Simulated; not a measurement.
Runs of the program on Te2Pd (Merenskyite). Symmetry: P-3m1, No. 164, trigonal system. Conventional cell: a = 4.037 Å, b = 4.037 Å, c = 5.126 Å, α = 90.00°, β = 90.00°, γ = 120.00°. Around Te (site symmetry 3m) lie 3 Pd at 2.66 Å. Pd (site symmetry -3m) is surrounded by 6 Te at 2.66 Å.

```tsv
screening (1/Å)	gap on the mesh (eV)	pressure (GPa)	largest force (eV/Å)
0.3	none	(b)	0.42
0.6	none	5.3	(a)
0.4	none	4.6	0.46
0.2	none	(c)	(d)
0.15	none	3.7	0.35
0.1	none	3.6	0.33
```

Alike in all rows: task single point; level HSE06 form with a typed share of exact exchange; potentials or basis built-in PAW; no spin polarisation; cell as given; k mesh 4 × 4 × 3; cutoff (eV) 420; smearing fermi-dirac 0.05 eV; the mesh is coarse, so values aren't converged.

Estimate the missing entries.

(a) 0.53; (b) 4.2; (c) 3.8; (d) 0.37.

Caveats: all runs use coarse meshes; the cell's inner coordinates are idealised or old, which leaves forces on the atoms; the PAW data sets come from PBE, with cores solved anew for the run's functional, which leaves a small shift of forces and pressure; the thresholds are loose for stress.

A k mesh can miss the band edges, and the runs leave out spin-orbit coupling on Pd, Te.

A gap of «none» marks a metal or a gap under the smearing width.

Time and hardware: 6 timed runs behind this (inputs of 3 atoms) took 10 to 14 s of wall time each (median 11 s), on 2 threads of Intel Xeon 6975P-C (Granite Rapids). Launch command: `dft run input.yaml --threads 2 --pin off --max-ram 5632MiB --backend cpu --events-out ev --progress --plain --runs-dir out`. The hosts were shared, and the program was a development build.
